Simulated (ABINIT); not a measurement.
MgTe:

```xyz
2
Lattice="0.0000 2.9724 2.9724 2.9724 0.0000 2.9724 2.9724 2.9724 0.0000" Properties=species:S:1:pos:R:3 pbc="T T T"
Te    2.9724    2.9724    2.9724
Mg    0.0000    0.0000    0.0000
```

The cell comes from a database or a generator and needn't be the stable form of this composition.

```yaml
Program: ABINIT 10.8.3 (patched build)
Task: single point
Functional: PBE
Potentials_or_basis: JTH PAW PBE v2.0
Cutoff: 517 eV
k_mesh: 8 × 8 × 8
Occupations: fermi-dirac, width 0.05 eV
Spin: no spin polarisation
```

On this cell: pressure 0.6 GPa; largest force zero by symmetry; band gap on the k mesh 0.41 eV, indirect (least direct gap 2.19 eV).

The same run follows on a disturbed copy (atoms moved at random, drawn with an rms of 0.05 Å):

```xyz
2
Lattice="0.0000 2.9724 2.9724 2.9724 0.0000 2.9724 2.9724 2.9724 0.0000" Properties=species:S:1:pos:R:3 pbc="T T T"
Te    2.9872    2.9819    2.9882
Mg    0.0321    0.0427   -0.0239
```

Question: What changes?

Answer: The energy moves by +0.8 meV/atom; pressure 0.7 GPa; largest force 0.089 eV/Å; band gap on the k mesh 0.41 eV, indirect (least direct gap 2.19 eV).

Forces on the atoms (eV/Å):
```
Te   0.031  0.056 -0.062
Mg  -0.031 -0.056  0.062
```

Caveats: spin-orbit coupling is left out, which moves the levels of the heavy elements.

A k mesh can miss the band edges.

Of two timed runs behind this (PBE single point; inputs of 2 atoms), the shorter took 13 s of wall time and the longer 94 s, on one thread of Arm Neoverse V2. Launch command: `abinit run.abi > log 2>&1`. The hosts were shared with other jobs, which can slow a run.
